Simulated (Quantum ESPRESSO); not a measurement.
**CuO under changes of volume**

One of the cells (11.053 Å³/atom); the others are scaled copies at fixed shape and fractional positions:

```
CELL_PARAMETERS angstrom
1.99097 -2.15355 0.00000
1.99097 2.15355 0.00000
0.00000 0.00000 5.15593
ATOMIC_POSITIONS crystal
Cu 0.50000 0.00000 0.00000
Cu 0.00000 0.50000 0.50000
O 0.50000 0.50000 0.25000
O 0.50000 0.50000 0.75000
```

Measurements of this composition are mostly on another form, of space group No. 15.

* Program: Quantum ESPRESSO 7.5
* Functional: PBE
* Potentials or basis: SSSP 1.3 efficiency PBE
* Cutoff: 748 eV
* Density cutoff: 5987 eV
* k mesh: 9 × 9 × 5
* Occupations: fermi-dirac, width 0.05 eV
* Spin: no spin polarisation

```csv
volume (Å³/atom),energy over the lowest point (meV/atom),pressure (GPa)
10.390,29.19,12.6
10.611,14.16,8.4
10.832,4.66,4.6
11.053,0.12,1.2
11.274,0.00,-1.8
11.496,3.82,-4.5
11.717,?,?
```

What does the run at 11.717 Å³/atom give?

Energy over the lowest point 11.18 meV/atom; pressure -6.9 GPa.

Worked out: A Birch-Murnaghan fit of order 3 (a polynomial in V^(-2/3)) to the other rows has its minimum at 11.17 Å³/atom with B0 = V·E''(V) = 152 GPa and B' = 4.8 at fixed shape and positions, which overstates the stiffness. It gives 11.15 meV/atom at 11.717 Å³/atom, against the run's 11.18, and -dE/dV = -6.5 GPa, against -6.9.

Energies are extrapolated to zero smearing.

Caveats: the run has no spin polarisation.

Run times: 7 timed runs behind this (PBE single point; inputs of 4 atoms) needed 72 s to 1.9 min of wall time each (median 97 s), on one thread of AMD EPYC 7R43 (Zen 3). Launch command: `OMP_NUM_THREADS=1 pw.x -in pw.in > pw.out`. The hosts were shared with other jobs.
